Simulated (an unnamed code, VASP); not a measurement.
CsH: VASP beside the unnamed code

Contents of INCAR:

```
PREC = Accurate
ENCUT = 600
EDIFF = 1E-6
ISMEAR = 0
SIGMA = 0.02
LREAL = False
LASPH = True
NELM = 60
ALGO = Fast
ISIF = 3
LWAVE = False
LCHARG = False
GGA = PE
IBRION = 2
NSW = 100
EDIFFG = -0.01
```

KPOINTS

```
regular mesh
0
Gamma
  8 8 8
```

POSCAR

```
CsH
1.0
    0.0000000000      3.1912543800      3.1912543800
    3.1912543800      0.0000000000      3.1912543800
    3.1912543800      3.1912543800      0.0000000000
Cs H
1 1
Direct
    0.0000000000      0.0000000000      0.0000000000
    0.5000000000      0.5000000000      0.5000000000
```

Input for the unnamed code:

```yaml
crystal:
  lattice:
    - [0.0, 3.19125438, 3.19125438]
    - [3.19125438, 0.0, 3.19125438]
    - [3.19125438, 3.19125438, 0.0]
  atoms:
    - { symbol: Cs, position: [0.0, 0.0, 0.0] }
    - { symbol: H, position: [0.5, 0.5, 0.5] }
basis:
  ecutwfc: 420
kpoints:
  mp_grid: { grid: [8, 8, 8] }
hamiltonian:
  xc: pbe
scf:
  occupations: { method: gaussian, width: 0.02 }
output:
  forces: true
  stress: true
  eigenvalues: true
relax:
  adjacent_minimum: "off"
  f_tol: 0.01
  max_steps: 80
  cell: { stress_tol: 0.05 }
```

Alike in both runs: task relaxation of cell and atoms; functional PBE; k mesh 8 × 8 × 8; occupations gaussian, width 0.02 eV; no spin polarisation.

```csv
,VASP,unnamed code
version,VASP 6.6.1,unnamed code
potentials or method,"VASP PAW PBE potentials, release 64 (Cs_sv, H)","scalar-relativistic, plane waves, PAW"
plane-wave cutoff (eV),600,420
valence electrons in the cell,10,10
```

```tsv
	VASP	unnamed code	unnamed code less VASP
gap on the k mesh at the Fermi level, each at its own relaxed structure (eV)	2.35	2.36	+0.006
relaxed volume (Å³/atom)	33.57	33.28	-0.288
relaxed cell length with the largest relative difference (Å)	4.562	4.549	-0.0131
```

Caveats: spin-orbit coupling is left out, which moves the levels of the heavy elements. A hybrid or GW would open this gap; PBE tends to underestimate it. A k mesh can miss the band edges.

Run times:

|  | VASP | unnamed code |
| --- | --- | --- |
| wall time | not given | 7.1 s |
| run on | 1 core | 1 thread |
| processor | Intel Xeon 6975P-C (Granite Rapids) | Intel Xeon Platinum 8488C (Sapphire Rapids) |
| launch command | `mpirun -np 1 vasp_std > vasp.out` | `dft run input.yaml --threads 1 --pin off --max-ram 2048MiB --backend cpu --events-out ev --progress --plain --runs-dir out` |

Each time is that of a single run on a host shared with other jobs, which can slow it. The unnamed code's time covers its whole relaxation, of 4 steps. The unnamed code was a development build. These times show the scale of the cost.
